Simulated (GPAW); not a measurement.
# TaS2 (P-3m1) in GPAW: further runs

The runs below take TaS2 through relaxation of cell and atoms, electron localisation function, with revPBE+D3, RPBE+D3, revTPSS.

Program: GPAW 26.7.0. These are calculated values, not measurements. Logs are shortened: lines on timing, memory, paths and dates and some standing lists are left out, and cuts for length are marked. The log counts tension as positive stress, the text compression.

**1. The crystal as given**

Symmetry: P-3m1, No. 164, trigonal system. Conventional cell: a = 3.350 Å, b = 3.350 Å, c = 5.860 Å, α = 90.00°, β = 90.00°, γ = 120.00°. Ta (site symmetry -3m) is surrounded by 6 S at 2.43 Å. S (site symmetry 3m) has 3 Ta at 2.43 Å as nearest neighbours.

**2. Relaxation of cell and atoms, revPBE+D3**

Input file run.py:

```python
from ase.calculators.mixing import SumCalculator
from ase.filters import FrechetCellFilter
from ase.io import read, write
from ase.optimize import FIRE
from dftd3.ase import DFTD3
from gpaw import GPAW, PW

atoms = read('TaS2.cif')

calc = GPAW(mode=PW(600),
            xc='revPBE',
            kpts={'size': (7, 7, 4), 'gamma': True},
            occupations={'name': 'fermi-dirac', 'width': 0.05},
            nbands=25,
            convergence={'density': 1e-05, 'energy': 1e-05},
            maxiter=150,
            txt='gpaw.txt')
atoms.calc = SumCalculator([calc, DFTD3(method='revpbe', damping='d3zero')])
opt = FIRE(FrechetCellFilter(atoms), trajectory='relax.traj', logfile='-')
done = opt.run(fmax=0.02, steps=60)
calc.write('gs.gpw')
write('result.traj', atoms)
print('Converged:', done)
print('Cell:', atoms.cell.cellpar().round(4))
print('Volume:', round(atoms.get_volume(), 4))
print(atoms.get_scaled_positions().round(5))
```

Input file TaS2.cif:

```cif
data_TaS2
_cell_length_a 3.35000000
_cell_length_b 3.35000000
_cell_length_c 5.86000000
_cell_angle_alpha 90.00000000
_cell_angle_beta 90.00000000
_cell_angle_gamma 120.00000000
_space_group_name_H-M_alt 'P1'
_space_group_name_Hall 'P 1'
_space_group_IT_number 1
loop_
_space_group_symop_operation_xyz
'x,y,z'
loop_
_atom_site_label
_atom_site_type_symbol
_atom_site_symmetry_multiplicity
_atom_site_Wyckoff_symbol
_atom_site_fract_x
_atom_site_fract_y
_atom_site_fract_z
_atom_site_occupancy
Ta1 Ta 1 a 0.0000000000 0.0000000000 0.0000000000 1
S1 S 1 a 0.6666666667 0.3333333333 0.7500000000 1
S2 S 1 a 0.3333333333 0.6666666667 0.2500000000 1
```

Potentials or basis: the program's PAW data sets (release 1.2.1) made for this functional, pw.

The run is started by

```console
$ OMP_NUM_THREADS=1 python run.py
```

gpaw.txt:

```text
__  _  _
 | _ |_)|_||  |
 |__||  | ||/\| - 26.7.0

Input parameters:
  mode=PW(ecut=600.0),
  convergence={'density': 1e-05, 'energy': 1e-05},
  kpts=MonkhorstPack(size=(7, 7, 4), gamma=True),
  maxiter=150,
  nbands=25,
  occupations=Occupations(name='fermi-dirac', width=0.05),
  xc=XC(name='revPBE')

Diagonalizing LCAO Hamiltonian
Converting LCAO to pw mode

            S

         S

       Ta

Atoms  # Å, Bohr magnetons
|   | symbol |         x |        y |        z |    initial magnetic moments |
|---|--------|-----------|----------|----------|-----------------------------|
| 0 |     Ta |  0.000000 | 0.000000 | 0.000000 | ( 0.0000,  0.0000,  0.0000) |
| 1 |      S |  1.675000 | 0.967062 | 4.395000 | ( 0.0000,  0.0000,  0.0000) |
| 2 |      S | -0.000000 | 1.934123 | 1.465000 | ( 0.0000,  0.0000,  0.0000) |

Unit cell  # Å
| periodic |         x |        y |        z |  lengths |     angles |
|----------|-----------|----------|----------|----------|------------|
|      yes |  3.350000 | 0.000000 | 0.000000 | 3.350000 |  90.000000 |
|      yes | -1.675000 | 2.901185 | 0.000000 | 3.350000 |  90.000000 |
|      yes |  0.000000 | 0.000000 | 5.860000 | 5.860000 | 120.000000 |

Number of symmetries: 12
Symmetry operations  # r_c * U_cc + t_c -> r_c
|    | kind |            matrix            |
|----|------|------------------------------|
|  0 |  σ   |  1, 1, 0,  0,-1, 0,  0, 0, 1 |
|  1 |  S6  |  1, 1, 0, -1, 0, 0,  0, 0,-1 |
|  2 |  E   |  1, 0, 0,  0, 1, 0,  0, 0, 1 |
|  3 |  C2  |  1, 0, 0, -1,-1, 0,  0, 0,-1 |
|  4 |  C2  |  0, 1, 0,  1, 0, 0,  0, 0,-1 |
|  5 |  C3  |  0, 1, 0, -1,-1, 0,  0, 0, 1 |
|  6 |  S6  |  0,-1, 0,  1, 1, 0,  0, 0,-1 |
|  7 |  σ   |  0,-1, 0, -1, 0, 0,  0, 0, 1 |
|  8 |  σ   | -1, 0, 0,  1, 1, 0,  0, 0, 1 |
|  9 |  i   | -1, 0, 0,  0,-1, 0,  0, 0,-1 |
| 10 |  C3  | -1,-1, 0,  1, 0, 0,  0, 0, 1 |
| 11 |  C2  | -1,-1, 0,  0, 1, 0,  0, 0,-1 |

BZ-sampling:
  Number of BZ points: 196
  Number of IBZ points: 28

  Monkhorst-Pack size: [7, 7, 4]
  Monkhorst-Pack shift: [0.0, 0.0, 0.125]

K-points  # in reciprocal-cell coordinates
|     |                                coordinates |     weight |
|-----|--------------------------------------------|------------|
|   0 | (  0.00000000,   0.00000000,   0.00000000) | 0.00510204 |
|   1 | (  0.00000000,   0.00000000,   0.25000000) | 0.01020408 |
|   2 | (  0.00000000,   0.00000000,   0.50000000) | 0.00510204 |
|   3 | (  0.14285714,   0.00000000,  -0.25000000) | 0.03061224 |
|   4 | (  0.14285714,   0.00000000,   0.00000000) | 0.03061224 |
|   5 | (  0.14285714,   0.00000000,   0.25000000) | 0.03061224 |
|   6 | (  0.14285714,   0.00000000,   0.50000000) | 0.03061224 |
|   7 | (  0.28571429,  -0.14285714,   0.00000000) | 0.03061224 |
|   8 | (  0.28571429,  -0.14285714,   0.25000000) | 0.06122449 |
|   9 | (  0.28571429,  -0.14285714,   0.50000000) | 0.03061224 |
| ... |                                            |            |
[... 146 lines left out ...]
|        ... |               |           |
|          4 |        -7.031 |     2.000 |
|          5 |        -4.974 |     2.000 |
|          6 |         1.170 |     2.000 |
|          7 |         3.875 |     2.000 |
|          8 |         3.875 |     2.000 |
|          9 |         6.757 |     2.000 |
[... 8 lines left out ...]
|         18 |        13.817 |     0.000 |
|         19 |        17.052 |     0.000 |
|        ... |               |           |
|         24 |        22.000 |     0.000 |

No gap
No difference between direct/indirect transitions

Stress tensor  # eV/Ang^3
|         x |         y |         z |
|-----------|-----------|-----------|
| -0.063946 |  0.000000 |  0.000000 |
|  0.000000 | -0.063946 | -0.000000 |
|  0.000000 | -0.000000 | -0.089681 |

Forces  # eV/Ang
|        x |       y |        z |
|----------|---------|----------|
| -0.00000 | 0.00000 |  0.00000 |  # Ta   0
|  0.00000 | 0.00000 | -1.33487 |  # S    1
| -0.00000 | 0.00000 |  1.33487 |  # S    2

Interpolating wave functions to new cell

            S

         S

       Ta

[... 50 lines left out ...]
Energy contributions relative to reference atoms: (reference = -445902.528631)

Energy contributions:
  Kinetic:          19.804681
  Coulomb:         -22.029954
  Zero:              0.003898
  External:          0.000000
  Xc:              -17.850826
  Entropy:          -0.019597
  Spinorbit:         0.000000
  ----------------------------
  Free energy:     -20.091798
  Extrapolated:    -20.081999

dipole moment: (-6.054762, -10.487155, -21.228244)  # |e|*Ang

Fermi level: 7.857
Eigenvalues  # (at kpt = [0.000, 0.000, 0.000])
| band index |      eig [eV] | occ [0-2] |
|------------|---------------|-----------|
|          0 |       -60.936 |     2.000 |
|        ... |               |           |
|          4 |        -7.040 |     2.000 |
|          5 |        -5.174 |     2.000 |
|          6 |         1.014 |     2.000 |
|          7 |         3.965 |     2.000 |
|          8 |         3.965 |     2.000 |
|          9 |         6.542 |     2.000 |
[... 2017 lines left out ...]
Spin-components: 1 (collinear spins)
Bands:           25
Projectors:      16
Spin-degeneracy: 2
Datatype:        complex128

Parallelization:
  kpt:    1
  domain: 1
  band:   1

Density:
  Valence electrons: 25.0
  Components: 1
  Grid points: [20 20 35]
  Charge: 0.0  # |e|

Potential:
  Grid points: [20 20 35]

species:
  Ta:
    name:    Tantalum
    Z:       73.0
    valence: 13
    c
[... cut ...]
7  # [Å]
      core: 1.66  # [Å]
    projectors
    | kind |    occ | energy [eV] | rcut [Å] |
    |------|--------|-------------|----------|
    |   3s |  2.000 |     -17.230 |    0.974 |
    |   3p |  4.000 |      -6.978 |    0.979 |
    |    s |        |       9.981 |    0.974 |
    |    p |        |      20.234 |    0.979 |
    |    d |        |       0.000 |    0.900 |

    Using partial waves for S as LCAO basis

Reference energy: -445902.528631  # eV

eigensolver:
  PPCG
  Converge bands: occupied
  niter=2

density mixing:
  MSR1-Mixer
  Pratt-step length: 0.05
  Maximum mixing coefficient: 0.75
  Old densities: 10
  SVD Regularization: 0.005
  Good broyden scale: 1.0
  Trust region scale: 1.0
  Backstep threshold: 4.0
  History deletion threshold: 6.0
  Fourier metric: weight=20.0, sigma=0.015
[... 969 lines left out ...]
occupation numbers:
  Fermi-Dirac:
    width: 0.0500  # eV

poisson solver:
  ecut: 4800.0  # eV

xc functional:
  name: revPBE with 2 nearest neighbor stencil

convergence criteria:
- Maximum integral of absolute [dens]ity change: 1e-05 electrons / valence electron
- Maximum [total energy] change in last 3 cyles: 1e-05 eV / valence electron
- Maximum integral of absolute [eigenst]ate change: 4e-08 eV^2 / valence electron
maximum number of iterations: 150

SCF iterations
|iter     | |      energy | eigst |  dens |
|---------|-|-------------|-------|-------|
|iter:   1| |  -20.057327 | -5.31 |       |
|iter:   2| |  -20.057327 | -7.54c| -3.45 |
|iter:   3| |  -20.057335c| -6.41 | -3.57 |
|iter:   4| |  -20.057332c| -7.53c| -4.25 |
|iter:   5| |  -20.057332c| -7.62c| -4.58 |
|iter:   6| |  -20.057332c| -8.28c| -4.97 |
|iter:   7| |  -20.057332c| -9.11c| -5.68c|

Converged in 7 steps
Energy contributions relative to reference atoms: (reference = -445902.528631)

Energy contributions:
  Kinetic:          19.344978
  Coulomb:         -21.572781
  Zero:              0.004414
  External:          0.000000
  Xc:              -17.824631
  Entropy:          -0.018624
  Spinorbit:         0.000000
  ----------------------------
  Free energy:     -20.066644
  Extrapolated:    -20.057332

dipole moment: (-6.046352, -10.472589, -20.910316)  # |e|*Ang

Fermi level: 8.086
Eigenvalues  # (at kpt = [0.000, 0.000, 0.000])
| band index |      eig [eV] | occ [0-2] |
|------------|---------------|-----------|
|          0 |       -60.699 |     2.000 |
|        ... |               |           |
|          4 |        -6.845 |     2.000 |
|          5 |        -4.907 |     2.000 |
|          6 |         1.150 |     2.000 |
|          7 |         4.237 |     2.000 |
|          8 |         4.237 |     2.000 |
|          9 |         6.913 |     2.000 |
[... 478 lines left out ...]
|          8 |         4.236 |     2.000 |
|          9 |         6.916 |     2.000 |
[... 8 lines left out ...]
|         18 |        13.395 |     0.000 |
|         19 |        16.987 |     0.000 |
|        ... |               |           |
|         24 |        21.663 |     0.000 |

No gap
No difference between direct/indirect transitions

Stress tensor  # eV/Ang^3
|         x |         y |         z |
|-----------|-----------|-----------|
| -0.017848 |  0.000000 |  0.000000 |
|  0.000000 | -0.017848 | -0.000000 |
|  0.000000 | -0.000000 | -0.028473 |

Forces  # eV/Ang
|        x |        y |        z |
|----------|----------|----------|
|  0.00000 |  0.00000 |  0.00000 |  # Ta   0
|  0.00000 | -0.00000 |  0.01579 |  # S    1
| -0.00000 |  0.00000 | -0.01579 |  # S    2

# Writing to gs.gpw (mode='')
```

Run time: 8.3 min. Hardware: 1 thread of Intel Xeon Platinum 8488C (Sapphire Rapids), shared host; peak memory 0.33 GiB.

Results:

```
Free energy                            : -21.4839 eV
Relaxed volume                         : 19.10 Å³/atom
Relaxed cell                           : a = 3.370 Å, b = 3.370 Å, c = 5.827 Å, α = 90.00°, β = 90.00°, γ = 120.00°
Space group after relaxing (to 0.05 Å) : P-3m1 (No. 164)
Energy gained by relaxing              : 38.9 meV/atom
Ionic steps                            : 37
Pressure after relaxing                : 0.0 GPa
Largest force after relaxing           : 0.015 eV/Å
Band gap on the k mesh                 : none (metal or under the smearing width)
Dispersion energy per atom             : -0.473 eV
```

Forces in eV/Å, atoms in the order of the input:
```
Ta   0.000  0.000  0.000
S    0.000  0.000  0.015
S    0.000  0.000 -0.015
```

The path:
```
step  energy change (eV)  largest force (eV/Å)  pressure (GPa)  volume (Å³)
   1              0.0000                1.4115            8.27        56.95
   2             -0.0585                0.9786            5.38        57.51
   3             -0.1085                0.2858            0.89        58.45
   4             -0.0971                0.4238           -3.50        59.44
   5             -0.0993                0.3904           -3.28        59.38
   6             -0.1032                0.3255           -2.86        59.25
   7             -0.1076                0.2333           -2.27        59.08
   8             -0.1113                0.1194           -1.52        58.86
   9             -0.1133                0.0080           -0.68        58.61
  10             -0.1131                0.1349            0.19        58.35
  11             -0.1131                0.1335            0.18        58.35
  12             -0.1132                0.1301            0.16        58.35
  13             -0.1133                0.1253            0.13        58.35
  14             -0.1134                0.1191            0.10        58.36
  15             -0.1135                0.1116            0.06        58.36
  16             -0.1136                0.1029            0.01        58.36
  17             -0.1137                0.0932           -0.04        58.37
  18             -0.1139                0.0813           -0.11        58.37
  19             -0.1140                0.0678           -0.18        58.37
  20             -0.1142                0.0527           -0.26        58.37
  21             -0.1143                0.0369           -0.34        58.36
  22             -0.1145                0.0215           -0.41        58.35
  23             -0.1146                0.0081           -0.46        58.32
  24             -0.1148                0.0017           -0.48        58.28
  25             -0.1150                0.0061           -0.46        58.22
  26             -0.1152                0.0040           -0.40        58.15
  27             -0.1155                0.0051           -0.28        58.05
  28             -0.1158                0.0199           -0.13        57.93
  29             -0.1159                0.0350            0.04        57.80
  30             -0.1161                0.0418            0.15        57.68
  31             -0.1164                0.0342            0.17        57.57
  32             -0.1166                0.0108            0.07        57.48
  33             -0.1167                0.0198           -0.08        57.41
  34             -0.1167                0.0324           -0.13        57.32
  35             -0.1167                0.0291           -0.11        57.32
  36             -0.1167                0.0230           -0.08        57.31
  37             -0.1167                0.0147           -0.03        57.30
```

Final structure:
```
Ta S
1.0
     3.36997    0.00000    0.00000
    -1.68498    2.91848    0.00000
     0.00000    0.00000    5.82653
Ta S
1 2
Direct
  0.00000 0.00000 0.00000
  0.66667 0.33333 0.73633
  0.33333 0.66667 0.26367
```

Levels at points of the mesh, in eV from the Fermi level:
```csv
k point,band 8,band 9,band 10,band 11,band 12,band 13,band 14,band 15,band 16,band 17
"(0.00, 0.00, 0.00)",-3.85,-3.85,-1.17,-0.73,-0.73,0.06,0.14,0.14,3.63,3.63
"(0.00, 0.00, 0.50)",-3.81,-3.81,-3.70,-0.93,-0.93,0.10,0.10,1.03,4.15,4.15
```

Caveat: the real-space grid changes only in steps as the cell moves. The run has no spin-orbit coupling, so splittings on Ta are missing.

[end of part 1 of 2]
